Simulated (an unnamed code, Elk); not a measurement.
How settings move the results for TiAu

```
Ti Au
1.0
     3.25400    0.00000    0.00000
     0.00000    3.25400    0.00000
     0.00000    0.00000    3.25400
Ti Au
1 1
Direct
  0.50000 0.50000 0.50000
  0.00000 0.00000 0.00000
```

Atom numbers follow the list: Ti1, Au2.

The cell is COD entry 1510312, as deposited and not checked against the literature; nothing was relaxed.

Spin polarisation is left out, and whether a magnetic state lies lower isn't shown here.

No spin–orbit coupling, which matters for the heavy atoms here.

Sphere radii of the base run: Ti 2.26, Au 2.64 bohr.

Theory: DFT, PBE, all-electron APW+lo, Dirac cores, scalar-relativistic bands in Elk 11.2.3 with local patches.

Numerical set-up: a Γ-centred 9×9×9 k mesh, Fermi–Dirac smearing of 0.0816 eV, R·Kmax = 8 on the mean sphere radius, lmax = 10, no spin polarisation; the unnamed code's LAPW agrees with Elk's plain run of this crystal in finding no gap (where the two part, Elk's levels and gaps are left out). One setting is then changed at a time.

```csv
lmaxo,free energy less the base's (meV/atom),Ti1 1s below the Fermi level (eV),charge in the sphere of Ti1 (e),loops,basis size at Γ
7 (base),0.0,4863.02,19.952,19,203
3,?,4863.04,19.944,19,203
4,1.4,4863.02,19.951,19,203
5,1.3,4863.02,19.951,19,203
9,-0.2,4863.02,19.952,19,203
```

Fill in "free energy less the base's (meV/atom)" for the row "3".

5.0.

Wall time of the runs with 2 atoms in the input: unnamed code, 30 s. They ran on one thread of various AMD EPYC, Arm Neoverse and Intel Xeon processors (where recorded). Some hosts were shared, so the times are rough. The unnamed code was a development build.
